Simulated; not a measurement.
Trial inputs on BiTe

All trials start from this input:

```yaml
crystal:
  lattice:
    - [0.0, 3.235, 3.235]
    - [3.235, 0.0, 3.235]
    - [3.235, 3.235, 0.0]
  atoms:
    - { symbol: Bi, position: [0.0, 0.0, 0.0] }
    - { symbol: Te, position: [0.5, 0.5, 0.5] }
basis:
  ecutwfc: 420
kpoints:
  mp_grid: { grid: [4, 4, 4] }
hamiltonian:
  xc: pbe
scf:
  occupations: { method: gaussian, width: 0.1 }
output:
  forces: true
  stress: true
  eigenvalues: true
```

Command:

```bash
dft run input.yaml --threads 1 --pin off --max-ram 1331MiB --backend cpu --events-out ev --progress --plain --runs-dir out
```

The run converges in 7 SCF iterations on 8 irreducible k-points: pressure 0.65 GPa, no gap.

These settings were drawn at random to show what each does; none of the numbers is a converged property of the crystal. Each trial's input is given as a difference from the reference's; energies are extrapolated to zero smearing where there is one, and pressure is positive in compression. Charged cells sit in a uniform background, and their pressures hang on that convention.

Question: Trial 1:

```diff
+total_charge: 2
```

How does this run end?

Answer: The run converges in 9 SCF iterations on 8 irreducible k-points: pressure -0.69 GPa (with the neutralising background of the charged cell), no gap.

Question: Trial 2:

```diff
 basis:
-  ecutwfc: 420
+  ecutwfc: "36 Ry"
```

What does the program give?

Answer: The run converges in 7 SCF iterations on 8 irreducible k-points: energy 1.01 meV per atom below the reference, pressure 0.65 GPa, no gap.

Question: Trial 3:

```diff
+total_charge: -1
 kpoints:
-  mp_grid: { grid: [4, 4, 4] }
+  mp_grid: { grid: [5, 1, 2] }
```

How does this run end?

Answer: The run converges in 9 SCF iterations on 6 irreducible k-points: pressure 8.83 GPa (with the neutralising background of the charged cell), no gap. It warns that the mesh lowers the symmetry.

Question: Trial 4:

```diff
 basis:
-  ecutwfc: 420
+  ecutwfc: 510
 kpoints:
-  mp_grid: { grid: [4, 4, 4] }
+  mp_grid: { grid: [3, 5, 2] }
 scf:
+  lower_state_search: "off"
```

What happens?

Answer: The run converges in 6 SCF iterations on 16 irreducible k-points: energy 38.9 meV per atom above the reference, pressure 0.80 GPa, no gap. It warns that the mesh lowers the symmetry.

Question: Trial 5 (atoms moved):

```diff
 crystal:
   atoms:
-    - { symbol: Bi, position: [0.0, 0.0, 0.0] }
-    - { symbol: Te, position: [0.5, 0.5, 0.5] }
+    - { symbol: Bi, position: [-0.0277372725, -0.0106637406, 0.0056276823] }
+    - { symbol: Te, position: [0.526900378, 0.5420310697, 0.4660119474] }
 kpoints:
-  mp_grid: { grid: [4, 4, 4] }
+  mp_grid: { kspacing: 0.91 }
 scf:
+  max_iter: 20
 output:
+  dos: {}
```

What happens?

Answer: The run converges in 7 SCF iterations on 8 irreducible k-points: energy 505 meV per atom above the reference, pressure 7.06 GPa, largest force 1.465 eV/Å, no gap.

Question: Trial 6:

```diff
 basis:
-  ecutwfc: 420
+  ecutwfc: 300
+  ecutrho_ratio: 4
 scf:
-  occupations: { method: gaussian, width: 0.1 }
+  occupations: { method: tetrahedron }
+  mixing: { algorithm: msr1, beta: 0.087, ndim: 2, preconditioner: ldos }
+  initial_density: { chi_scale: 0, normalization: atom }
+  max_iter: 30
+  convergence: { dr2_threshold: "1e-9 eV" }
+  self_checks: high
```

How does this run end?

Answer: The program refuses the input:

```text
Error: inconsistent input (scf.mixing.preconditioner, scf.occupations.method): ldos needs the smeared local DOS at the Fermi level to build its model. With no smearing kernel (method: fixed, a smearing width below the step floor, tetrahedron integration, or explicit occupations) the LDOS field is never tabulated …
```

Next try, with these keys changed back:

```diff
 scf:
-  mixing: { algorithm: msr1, beta: 0.087, ndim: 2, preconditioner: ldos }
-  initial_density: { chi_scale: 0, normalization: atom }
```

The run converges in 7 SCF iterations on 8 irreducible k-points: energy 7.87 meV per atom above the reference, pressure 0.63 GPa, no gap. It warns that the printed bands weren't solved further after the SCF; that the cutoff lies under the recommended one, 420 eV for these potentials; that the SCF threshold is loose for the stress; that forces and stress under tetrahedra may miss the energy's slope.

Cost: 7 of the runs behind this (PBE single point; inputs of 2 atoms) took 1.9 to 4.3 s of wall time each (median 2.9 s), on one thread (processor not recorded). The program was a development build.
